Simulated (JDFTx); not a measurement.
CSO:

```
CELL_PARAMETERS angstrom
3.29399 1.90179 2.02352
-3.29399 1.90179 2.02352
0.00000 -3.80357 2.02352
ATOMIC_POSITIONS crystal
S 0.54100 0.54100 0.54100
O 0.99149 0.99149 0.99149
C 0.79770 0.79770 0.79770
```

The cell comes from a database or a generator and needn't be the stable form of this composition.

```yaml
Program: JDFTx 1.7.0 (patched build)
Task: single point
Functional: PBE
Potentials_or_basis: PseudoDojo-SR-PBE-0.5-standard
Cutoff: 1143 eV
Density_cutoff: 4572 eV
k_mesh: 7 × 7 × 7
Occupations: fermi-dirac, width 0.05 eV
Spin: no spin polarisation
```

On this cell: pressure -0.2 GPa; band gap on the k mesh 4.92 eV, indirect (least direct gap 5.05 eV).

The same run follows on a disturbed copy (atoms moved at random, drawn with an rms of 0.05 Å):

```xyz
3
Lattice="3.2940 1.9018 2.0235 -3.2940 1.9018 2.0235 0.0000 -3.8036 2.0235" Properties=species:S:1:pos:R:3 pbc="T T T"
S    -0.0152    0.0030    3.2736
O    -0.0321   -0.0177    6.0385
C    -0.0124    0.0357    4.8713
```

What does the disturbed cell give?

The energy moves by +9.0 meV/atom; pressure -1.6 GPa; band gap on the k mesh 4.68 eV, indirect (least direct gap 4.81 eV).

Stress tensor (GPa, compression positive):
```
 0.28 -0.01  0.01
-0.01  0.25 -0.05
 0.01 -0.05 -5.30
```

Caveats: the cores' own exchange energy is taken off the total, which shifts forces and pressure where cores overlap; an odd mesh through Γ misses points on the zone boundary, where band edges often lie.

Of two timed runs behind this (PBE single point; inputs of 3 atoms), the shorter took 3.1 min of wall time and the longer 12 min, on one thread of Arm Neoverse V2. Launch command: `jdftx -c 1 -i CSO.in -o CSO.out`. The hosts were shared with other jobs, which can slow a run.
